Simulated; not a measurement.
# LDA, PBE, PBEsol and r²SCAN on TiPd

```xyz
2
Lattice="3.1758 0.0000 0.0000 0.0000 3.1758 0.0000 0.0000 0.0000 3.1758" Properties=species:S:1:pos:R:3 pbc="T T T"
Ti    1.5879    1.5879    1.5879
Pd    0.0000    0.0000    0.0000
```

Atoms are numbered in the order listed.

The cell is the one relaxed in the Materials Project (mp-11546), not relaxed further here; entries there can be hypothetical.

Spin polarisation is left out, and whether a magnetic state lies lower isn't shown here.

One fixed cell is solved with several functionals by PAW with the default files, scalar-relativistically. A positive pressure means that the functional wants a larger cell.

The PAW files were made with PBE; their cores are remade for each functional.

The runs use a Γ-centred 13×13×13 k mesh, Fermi–Dirac smearing of 0.05 eV, cutoff 420 eV, no spin polarisation; the PAW files were made with PBE, and the program remakes their frozen cores for this functional.

Cutoffs: LDA 420 eV, PBEsol 420 eV, r²SCAN 500 eV, PBE 420 eV.

```json
{"setting": "LDA", "P (GPa)": "-11.03", "lowest level at Γ above −25 eV, from the valence-band top or, without a gap, the Fermi level (eV)": "-7.30"}
{"setting": "PBEsol", "P (GPa)": "-6.34", "lowest level at Γ above −25 eV, from the valence-band top or, without a gap, the Fermi level (eV)": "-7.34"}
{"setting": "r²SCAN", "P (GPa)": "-2.99", "lowest level at Γ above −25 eV, from the valence-band top or, without a gap, the Fermi level (eV)": "-7.74"}
{"setting": "PBE", "P (GPa)": "0.10", "lowest level at Γ above −25 eV, from the valence-band top or, without a gap, the Fermi level (eV)": "-7.30"}
```

Cost: 4 timed runs behind this (inputs of 2 atoms) took 5.1 to 15 s of wall time each, on one thread of Arm Neoverse V1 (where recorded). Launch command of the longest: `dft run input.yaml --threads 1 --pin off --max-ram 2048MiB --backend cpu --events-out ev --progress --plain --runs-dir out`. Some hosts were shared with other jobs. The program was a development build.
